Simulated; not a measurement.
ZnS (P6_3mc) under pressure

```yaml
crystal:
  lattice:
    - [3.80622, 0.00000, 0.00000]
    - [-1.90311, 3.29628, 0.00000]
    - [0.00000, 0.00000, 6.24656]
  atoms:
    - { symbol: Zn, position: [0.33333, 0.66667, 0.00540] }
    - { symbol: Zn, position: [0.66667, 0.33333, 0.50540] }
    - { symbol: S, position: [0.33333, 0.66667, 0.37960] }
    - { symbol: S, position: [0.66667, 0.33333, 0.87960] }
```

This is the zero-pressure cell under r²SCAN. Cell and atoms are relaxed by PAW (default files of the program, cutoff 500 eV, stress met within about 0.05 GPa) at each pressure, in this structure whether or not another phase would take over; P is the pressure reached, less that of this cell. Levels come from r²SCAN, PAW on the program's default frozen-core files (fitted under PBE), scalar-relativistic; k mesh 6×6×4, fixed occupations, cutoff 500 eV. Conduction levels are in eV over the valence top (at Γ), at fixed fractional wave vectors.

```
P (GPa)    V/V₀     c/a      Γ  L (oblique)  M ⊥ z  A ∥ z
  -1.93  1.0267  1.6392  2.655        3.952  4.056  4.014
   0.00  1.0000  1.6411  2.776        3.953  4.039  4.100
   2.02  0.9759  1.6418  2.891        3.953  4.015  4.173
   4.02  0.9547  1.6433  2.993        3.946  3.993  4.240
   7.01  0.9268  1.6455  3.132        3.932  3.958  4.325
  10.00       ?       ?      ?            ?      ?      ?
  15.00  0.8682  1.6526  3.436        3.873  3.866  4.503
```

Q: Fit the third-order Birch-Murnaghan equation to the rows shown.

A: With f = [(V₀/V)^(2/3) − 1]/2, the normalised pressure F = P/[3f(1 + 2f)^(5/2)] is 77.4 GPa at f = -0.0087, 78.9 GPa at f = 0.0082, 78.9 GPa at f = 0.0157, 79.2 GPa at f = 0.0260, 80.0 GPa at f = 0.0494. The line F = B₀[1 + (3/2)(B′ − 4)f] gives B₀ = 78.1 GPa and B′ = 4.4.

Q: What are the volume deformation potentials and pressure coefficients of these levels at zero pressure?

A: 

```
      level  dE/dlnV (eV)  dE/dP = −(dE/dlnV)/B₀ (meV/GPa)  mean slope up to 2.0 GPa (meV/GPa)
          Γ         -4.65                             59.5                                56.9
L (oblique)         -0.01                              0.1                                -0.2
      M ⊥ z          0.81                            -10.4                               -11.5
      A ∥ z         -3.14                             40.1                                36.5
```

dE/dlnV is the slope of a cubic fit in ln V at V₀. The last column is read from two rows and shows how the slope bends with pressure.

Q: What belongs in the row at 10.00 GPa?

A: The fits give V/V₀ = 0.9026 and Γ = 3.256 eV. Computed: V/V₀ = 0.9026, c/a = 1.6481, Γ = 3.256, L (oblique) = 3.912, M ⊥ z = 3.923, A ∥ z = 4.399.

Keep in mind: no other phase was computed; many crystals of this kind change structure within this range, and rows or crossings beyond such a change describe a metastable lattice; frozen-core PAW files fitted under PBE, their cores solved anew for the functional of the run; wurtzite ZnS is metastable at ambient conditions; semilocal gaps are low, and the spacing of valleys can be off by tenths of an eV; levels are read at fixed fractional k, so an edge that moves off these points is missed.

Time and hardware: 14 timed runs behind this (inputs of 4 atoms) took 7 to 70 s of wall time each (median 16 s), on one thread of Intel Xeon Platinum 8488C (Sapphire Rapids). Launch command: `dft run input.yaml --threads 1 --pin off --max-ram 3072MiB --backend cpu --events-out ev --progress --plain --runs-dir out`. The hosts were shared, so the times are rough. The program was a development build.
